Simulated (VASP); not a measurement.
Input of a VASP 6.6.1 run:

INCAR

```
PREC = Accurate ; ENCUT = 600
EDIFF = 1E-6 ; ISMEAR = 0
SIGMA = 0.03 ; LREAL = F
LASPH = T ; NELM = 80
ALGO = Normal ; ISIF = 3
LWAVE = F ; LCHARG = F
GGA = PE ; IBRION = 2
NSW = 90 ; EDIFFG = -0.01
LATTICE_CONSTRAINTS = .TRUE. .TRUE. .FALSE.
```

Contents of KPOINTS:

```
Automatic mesh
0
Gamma
  12 12 1
```

File POSCAR:

```
WS2
1.0
    3.1800000000      0.0000000000      0.0000000000
   -1.5900000000      2.7539607800      0.0000000000
    0.0000000000      0.0000000000     21.1250000000
S W
2 1
Direct
    0.3333333300      0.6666666700      0.4260355000
    0.3333333300      0.6666666700      0.5739645000
    0.6666666700      0.3333333300      0.5000000000
```

Potentials or basis: VASP PAW PBE potentials, release 64 (S, W_sv).

Command:

```console
$ cat potpaw_PBE.64/S/POTCAR potpaw_PBE.64/W_sv/POTCAR > POTCAR
$ mpirun -np 1 vasp_std > vasp.out
```

Q: What does it give for the band gap on the k mesh?

A: 1.81 eV, direct.

Q: Estimate the relaxed cell.

A: a = 3.187 Å, b = 3.187 Å, c = 21.125 Å, α = 90.00°, β = 90.00°, γ = 120.00°.

The path:
```
step  energy change (eV)  largest force (eV/Å)  pressure (GPa)  volume (Å³)
   1              0.0000                0.2261            0.48       185.00
   2              0.0011                0.1574           -0.54       187.90
   3             -0.0028                0.0469            0.00       186.33
   4             -0.0030                0.0195            0.00       186.05
   5             -0.0031                0.0008           -0.01       185.85
```

Caveat: spin-orbit coupling is left out, which moves the levels of the heavy elements. Zero-point motion and thermal expansion aren't in these numbers.

Timing: the PBE cell relaxation behind this (3 atoms in its input) took 4 min of wall time on one MPI rank of Intel Xeon Platinum 8488C (Sapphire Rapids). The host was shared with other jobs, which can slow a run.
